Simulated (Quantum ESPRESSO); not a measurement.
# PrBi (Fm-3m) in Quantum ESPRESSO: phonons with PBE

Aim: the phonons of PrBi with PBE.

Everything below comes from runs of Quantum ESPRESSO 7.5. Logs are shortened: lines on timing, memory, paths and dates and some standing lists are left out, and cuts for length are marked.

### Step 1. Starting point

It takes space group Fm-3m (No. 225, cubic). The conventional cell has a = 6.448 Å, b = 6.448 Å, c = 6.448 Å, α = 90.00°, β = 90.00°, γ = 90.00°. Bi (site symmetry m-3m) is surrounded by 6 Pr at 3.22 Å. Pr (site symmetry m-3m) has 6 Bi at 3.22 Å as nearest neighbours.

### Step 2. Phonons, PBE, collinear spin, ferromagnetic start

Input file pw.in:

```
&CONTROL
  calculation = 'scf'
  prefix = 'pwscf'
  outdir = './tmp'
  pseudo_dir = './pseudo'
  tprnfor = .true.
  tstress = .true.
  disk_io = 'low'
/
&SYSTEM
  ibrav = 0
  nat = 2
  ntyp = 2
  ecutwfc = 50
  ecutrho = 300
  nbnd = 24
  occupations = 'smearing'
  smearing = 'mp'
  degauss = 0.00999582
  nspin = 2
  starting_magnetization(1) = 0
  starting_magnetization(2) = 0.1538
/
&ELECTRONS
  conv_thr = 4d-10
  electron_maxstep = 120
  mixing_beta = 0.3
/
ATOMIC_SPECIES
Bi   208.9804 Bi.GGA_PBE-JTH.UPF
Pr   140.9077 Pr.GGA_PBE-JTH.UPF
CELL_PARAMETERS angstrom
   0.0000000000    3.2240000000    3.2240000000
   3.2240000000    0.0000000000    3.2240000000
   3.2240000000    3.2240000000    0.0000000000
ATOMIC_POSITIONS crystal
Bi     0.5000000000    0.5000000000    0.5000000000
Pr     0.0000000000    0.0000000000    0.0000000000
K_POINTS automatic
6 6 6 0 0 0
```

Input file relax.in:

```
&CONTROL
  calculation = 'vc-relax'
  prefix = 'pwscf'
  outdir = './tmp'
  pseudo_dir = './pseudo'
  tprnfor = .true.
  tstress = .true.
  disk_io = 'low'
  nstep = 40
  forc_conv_thr = 0.0001
  etot_conv_thr = 1d-06
/
&SYSTEM
  ibrav = 0
  nat = 2
  ntyp = 2
  ecutwfc = 50
  ecutrho = 300
  nbnd = 24
  occupations = 'smearing'
  smearing = 'mp'
  degauss = 0.00999582
  nspin = 2
  starting_magnetization(1) = 0
  starting_magnetization(2) = 0.1538
/
&ELECTRONS
  conv_thr = 4d-10
  electron_maxstep = 120
  mixing_beta = 0.3
/
&IONS
  ion_dynamics = 'bfgs'
/
&CELL
  cell_dynamics = 'bfgs'
  press = 0
  press_conv_thr = 0.2
/
ATOMIC_SPECIES
Bi   208.9804 Bi.GGA_PBE-JTH.UPF
Pr   140.9077 Pr.GGA_PBE-JTH.UPF
CELL_PARAMETERS angstrom
   0.0000000000    3.2240000000    3.2240000000
   3.2240000000    0.0000000000    3.2240000000
   3.2240000000    3.2240000000    0.0000000000
ATOMIC_POSITIONS crystal
Bi     0.5000000000    0.5000000000    0.5000000000
Pr     0.0000000000    0.0000000000    0.0000000000
K_POINTS automatic
6 6 6 0 0 0
```

Input file scf2.in:

```
&CONTROL
  calculation = 'scf'
  prefix = 'pwscf'
  outdir = './tmp'
  pseudo_dir = './pseudo'
  tprnfor = .true.
  tstress = .true.
  disk_io = 'low'
/
&SYSTEM
  ibrav = 0
  nat = 2
  ntyp = 2
  ecutwfc = 50
  ecutrho = 300
  nbnd = 24
  occupations = 'smearing'
  smearing = 'mp'
  degauss = 0.00999582
  nspin = 2
  starting_magnetization(1) = 0
  starting_magnetization(2) = 0.1538
/
&ELECTRONS
  conv_thr = 1d-13
  electron_maxstep = 120
  mixing_beta = 0.3
  startingpot = 'file'
  startingwfc = 'file'
/
ATOMIC_SPECIES
Bi   208.9804 Bi.GGA_PBE-JTH.UPF
Pr   140.9077 Pr.GGA_PBE-JTH.UPF
CELL_PARAMETERS angstrom
   0.0000000000    3.2726759536    3.2726759536
   3.2726759536    0.0000000000    3.2726759536
   3.2726759536    3.2726759536    0.0000000000
ATOMIC_POSITIONS crystal
Bi     0.5000000000    0.5000000000    0.5000000000
Pr     0.0000000000    0.0000000000    0.0000000000
K_POINTS automatic
6 6 6 0 0 0
```

Input file ph.in:

```
phonons of PrBi
&INPUTPH
  prefix = 'pwscf'
  outdir = './tmp'
  tr2_ph = 1d-16
  fildyn = 'dyn'
  niter_ph = 60
  alpha_mix(1) = 0.4
/
0.0000000000 0.0000000000 0.0000000000
```

Input file dynmat.in:

```
&INPUT
  fildyn = 'dyn'
  asr = 'crystal'
  filout = 'dynmat.disp'
  fileig = 'dynmat.eig'
/
```

Potentials or basis: JTH 2.0 PBE.

Command:

```console
$ OMP_NUM_THREADS=1 pw.x -in pw.in > pw.out
$ OMP_NUM_THREADS=1 pw.x -in relax.in > relax.out
$ OMP_NUM_THREADS=1 pw.x -in scf2.in > scf2.out
$ OMP_NUM_THREADS=1 ph.x -in ph.in > ph.out
$ OMP_NUM_THREADS=1 dynmat.x -in dynmat.in > dynmat.out
```

pw.out:

```text
This program is part of the open-source Quantum ESPRESSO suite
     for quantum simulation of materials; please cite
         "P. Giannozzi et al., J. Phys.:Condens. Matter 21 395502 (2009);
         "P. Giannozzi et al., J. Phys.:Condens. Matter 29 465901 (2017);
         "P. Giannozzi et al., J. Chem. Phys. 152 154105 (2020);
     in publications or presentations arising from this work. More details at

     file Bi.GGA_PBE-JTH.UPF: wavefunction(s)  6S 0S 6P 0P 5D 0D renormalized
     file Pr.GGA_PBE-JTH.UPF: wavefunction(s)  6S 5P 0P 5D 0D 4F 0F renormalized
     Message from routine setup:
     using ibrav=0 with symmetry is DISCOURAGED, use correct ibrav instead

     G-vector sticks info
     --------------------
     sticks:   dense  smooth     PW     G-vecs:    dense   smooth      PW
     Sum        1531    1027    301                39693    21595    3479

     Using Slab Decomposition

     bravais-lattice index     =            0
     lattice parameter (alat)  =       8.6161  a.u.
     unit-cell volume          =     452.2845 (a.u.)^3
     number of atoms/cell      =            2
     number of atomic types    =            2
     number of electrons       =        28.00
     number of Kohn-Sham states=           24
     kinetic-energy cutoff     =      50.0000  Ry
     charge density cutoff     =     300.0000  Ry
     scf convergence threshold =      4.0E-10
     mixing beta               =       0.3000
     number of iterations used =            8  plain     mixing
     Exchange-correlation= SLA PW PBX PBC
                           (   1   4   3   4   0   0   0)

     celldm(1)=   8.616064  celldm(2)=   0.000000  celldm(3)=   0.000000
     celldm(4)=   0.000000  celldm(5)=   0.000000  celldm(6)=   0.000000

     crystal axes: (cart. coord. in units of alat)
               a(1) = (   0.000000   0.707107   0.707107 )
               a(2) = (   0.707107   0.000000   0.707107 )
               a(3) = (   0.707107   0.707107   0.000000 )

     reciprocal axes: (cart. coord. in units 2 pi/alat)
               b(1) = ( -0.707107  0.707107  0.707107 )
               b(2) = (  0.707107 -0.707107  0.707107 )
               b(3) = (  0.707107  0.707107 -0.707107 )

     PseudoPot. # 1 for Bi read from file:
     Bi.GGA_PBE-JTH.UPF
     Pseudo is Projector augmented-wave + core cor, Zval = 15.0
     Generated using ATOMPAW code
     Shape of augmentation charge: BESSEL
     Using radial grid of 1131 points,  6 beta functions with:
                l(1) =   0
                l(2) =   0
                l(3) =   1
                l(4) =   1
                l(5) =   2
                l(6) =   2
     Q(r) pseudized with 0 coefficients

[... 49 lines left out ...]
        k(   15) = (  -0.1178511  -0.3535534   0.5892557), wk =   0.1111111
        k(   16) = (  -0.7071068   0.2357023   0.0000000), wk =   0.0555556

     Dense  grid:    39693 G-vectors     FFT dimensions: (  48,  48,  48)

     Smooth grid:    21595 G-vectors     FFT dimensions: (  40,  40,  40)

     Generating pointlists ...
     new r_m :   0.2917 (alat units)  2.5131 (a.u.) for type    1
     new r_m :   0.2917 (alat units)  2.5131 (a.u.) for type    2

     Initial potential from superposition of free atoms

     starting charge      27.9918, renormalised to      28.0000
     Starting wfcs are   50 randomized atomic wfcs

     Self-consistent Calculation

     iteration #  1     ecut=    50.00 Ry     beta= 0.30
     Davidson diagonalization with overlap
     ethr =  1.00E-02,  avg # of iterations =  2.2

     Threshold (ethr) on eigenvalues was too large:
     Diagonalizing with lowered threshold

     Davidson diagonalization with overlap
     ethr =  5.01E-04,  avg # of iterations =  2.4

     total energy              =   -1414.70571598 Ry
     estimated scf accuracy    <       0.15610835 Ry
[... 154 lines left out ...]
     iteration # 17     ecut=    50.00 Ry     beta= 0.30
     Davidson diagonalization with overlap
     ethr =  6.45E-12,  avg # of iterations =  2.4

     Magnetic moment per site  (integrated on atomic sphere of radius R)
     atom   1 (R=0.292)  charge= 13.4283  magn= -0.0782
     atom   2 (R=0.292)  charge= 10.6589  magn=  2.0595

     End of self-consistent calculation

 ------ SPIN UP ------------

          k = 0.0000 0.0000 0.0000 (  2733 PWs)   bands (ev):

   -25.2533 -10.9503 -10.9503 -10.8940 -10.8940 -10.8940  -7.1908  -7.1908
    -7.1908   0.1663  10.5640  10.5640  10.5640  10.7317  10.7317  10.7317
    11.4082  12.0484  12.0484  12.0484  12.8246  12.8246  12.8246  12.8741

          k = 0.1179 0.1179-0.1179 (  2704 PWs)   bands (ev):
[... 37 lines left out ...]
   -25.2422 -10.9828 -10.9648 -10.8929 -10.8874 -10.8863  -7.3906  -7.2179
    -7.1375   1.0869   7.7868   9.2777   9.3738  10.6374  10.6422  10.7494
    11.2118  11.3087  11.3178  11.5654  13.3284  13.6035  14.0351  15.4408

          k = 0.0000-0.2357 0.2357 (  2690 PWs)   bands (ev):

   -25.2467 -10.9751 -10.9574 -10.8938 -10.8901 -10.8894  -7.3039  -7.2252
    -7.1423   0.7194   8.5945   9.6291   9.9260  10.6637  10.6755  10.7385
    11.2141  11.3854  11.4091  11.5681  12.5924  13.4320  13.6897  13.9771

          k = 0.4714 0.0000-0.0000 (  2690 PWs)   bands (ev):
[... 37 lines left out ...]
   -25.2395 -10.9625 -10.9403 -10.8948 -10.8851 -10.8797  -7.3405  -7.2873
    -7.2448   0.8878   9.0393   9.2028   9.4476  10.6257  10.6277  10.8411
    11.1963  11.2437  11.3464  11.5877  12.7084  14.1628  14.3464  14.6200

 ------ SPIN DOWN ----------

          k = 0.0000 0.0000 0.0000 (  2733 PWs)   bands (ev):

   -24.2980 -10.9678 -10.9678 -10.9100 -10.9100 -10.9100  -6.4658  -6.4658
    -6.4658   0.1284  10.9649  10.9649  10.9649  12.0453  12.3450  12.3450
    12.3450  12.7585  12.7585  12.7585  13.1123  13.1123  13.2684  13.2684

          k = 0.1179 0.1179-0.1179 (  2704 PWs)   bands (ev):
[... 37 lines left out ...]
   -24.2854 -10.9942 -10.9788 -10.9082 -10.9033 -10.9022  -6.7007  -6.5011
    -6.4167   1.0655   7.8518   9.3293   9.4516  11.9928  12.1646  12.1984
    12.2631  12.5517  12.5831  12.7560  13.7642  13.9159  14.3953  15.6981

          k = 0.0000-0.2357 0.2357 (  2690 PWs)   bands (ev):

   -24.2905 -10.9881 -10.9731 -10.9094 -10.9060 -10.9052  -6.6031  -6.5045
    -6.4195   0.6967   8.6591   9.7012  10.0623  11.9194  12.2107  12.2534
    12.2627  12.4789  12.6201  12.7555  13.1235  13.7654  13.9928  14.2333

          k = 0.4714 0.0000-0.0000 (  2690 PWs)   bands (ev):
[... 37 lines left out ...]
   -24.2824 -10.9768 -10.9571 -10.9105 -10.9009 -10.8957  -6.6327  -6.5733
    -6.5350   0.8372   9.1102   9.3119   9.5611  11.8641  12.1018  12.2043
    12.2672  12.3914  12.5718  12.7850  13.3174  14.5541  14.6134  15.0659

     the Fermi energy is    10.7278 ev

!    total energy              =   -1414.84357280 Ry
     total all-electron energy =     -1414.843573 Ry
     estimated scf accuracy    <          3.1E-10 Ry
     smearing contrib. (-TS)   =      -0.00122349 Ry
     internal energy E=F+TS    =   -1414.84234931 Ry

     The total energy is F=E-TS. E is the sum of the following terms:
     one-electron contribution =     -64.27891757 Ry
     hartree contribution      =      56.88546711 Ry
     xc contribution           =     -31.11559422 Ry
     ewald contribution        =    -183.13006950 Ry
     one-center paw contrib.   =   -1193.20323513 Ry

     total magnetization       =     2.03 Bohr mag/cell
     absolute magnetization    =     2.23 Bohr mag/cell

     convergence has been achieved in  17 iterations

     Forces acting on atoms (cartesian axes, Ry/au):

     atom    1 type  1   force =    -0.00000000   -0.00000000    0.00000000
     atom    2 type  2   force =     0.00000000    0.00000000   -0.00000000

     Total force =     0.000000     Total SCF correction =     0.000000

     Computing stress (Cartesian axis) and pressure

          total   stress  (Ry/bohr**3)                   (kbar)     P=       20.66
   0.00014046   0.00000000   0.00000000           20.66        0.00        0.00
   0.00000000   0.00014046   0.00000000            0.00       20.66        0.00
   0.00000000   0.00000000   0.00014046            0.00        0.00       20.66

=------------------------------------------------------------------------------=
   JOB DONE.
=------------------------------------------------------------------------------=
```

Run time: 27 min. Hardware: 1 thread of Intel Xeon 6975P-C (Granite Rapids), shared host; peak memory 0.5 GiB.

Results:

- Free energy: -19249.9337 eV
- Relaxed volume: 35.05 Å³/atom
- Relaxed cell: a = 4.628 Å, b = 4.628 Å, c = 4.628 Å, α = 60.00°, β = 60.00°, γ = 60.00°
- Space group after relaxing (to 0.05 Å): Fm-3m (No. 225)
- Pressure after relaxing: 0.0 GPa
- Band gap on the k mesh: none (metal or under the smearing width)
- Net moment: 2.01 μB per cell
- Absolute moment: 2.25 μB per cell
- Site moments: Bi -0.08; Pr +2.08 μB
- Valence electrons inside the program's atomic spheres: Bi 13.43; Pr 10.66
- Highest phonon frequency at Γ: 107 cm⁻¹

The path:
```
step  energy change (eV)  largest force (eV/Å)  pressure (GPa)  volume (Å³)
   1              0.0000                0.0000            2.07        67.02
   2             -0.0080                0.0000            1.55        67.73
   3             -0.0143                0.0000            1.01        68.52
   4             -0.0189                0.0000            0.24        69.70
   5             -0.0192                0.0000            0.01        70.09
   6             -0.0192                0.0000            0.00        70.10
```

Final structure:
```
Bi Pr
1.0
     0.00000    3.27268    3.27268
     3.27268    0.00000    3.27268
     3.27268    3.27268    0.00000
Bi Pr
1 1
Direct
  0.50000 0.50000 0.50000
  0.00000 0.00000 0.00000
```

Levels at points of the mesh, in eV from the Fermi level:
Spin up:
| k point | band 13 | band 14 | band 15 | band 16 | band 17 | band 18 |
| --- | --- | --- | --- | --- | --- | --- |
| (0.00, 0.00, 0.00) | -0.53 | -0.39 | 0.63 | 0.63 | 0.63 | 1.25 |
| (0.00, 0.00, -0.50) | -1.57 | -0.32 | -0.01 | 0.02 | 0.02 | 0.52 |
| (0.00, -0.50, -0.50) | -0.63 | -0.27 | -0.19 | -0.02 | 0.21 | 0.21 |
Spin down:
| k point | band 9 | band 10 | band 11 | band 12 | band 13 | band 14 | band 15 | band 16 | band 17 | band 18 |
| --- | --- | --- | --- | --- | --- | --- | --- | --- | --- | --- |
| (0.00, 0.00, 0.00) | -17.36 | -10.58 | 0.22 | 0.22 | 0.22 | 1.42 | 1.42 | 1.42 | 1.50 | 1.50 |
| (0.00, 0.00, -0.50) | -17.32 | -9.59 | -3.36 | -1.54 | -1.54 | 1.28 | 1.28 | 1.42 | 1.43 | 1.60 |
| (0.00, -0.50, -0.50) | -17.43 | -10.09 | -1.81 | -0.39 | -0.39 | 0.02 | 1.29 | 1.44 | 1.44 | 1.53 |

Phonon frequencies in cm⁻¹ (negative: imaginary):
| q point | frequencies |
| --- | --- |
| (0.000, 0.000, 0.000) | -2 -2 -2 107 107 107 |

Optical modes at Γ, degenerate ones joined:
| cm⁻¹ | components | symmetry | active in |
| --- | --- | --- | --- |
| 107 | 3 | T1u | IR |

Caveat: the mesh is thin for the phonons of a metal; the magnetic or orbital state may not be the lowest; spin-orbit coupling is left out, which moves the levels of the heavy elements; without U or exact exchange the f levels are misplaced, which can close gaps and shift moments and volumes. The state reached can hang on the start; a lower one may exist.
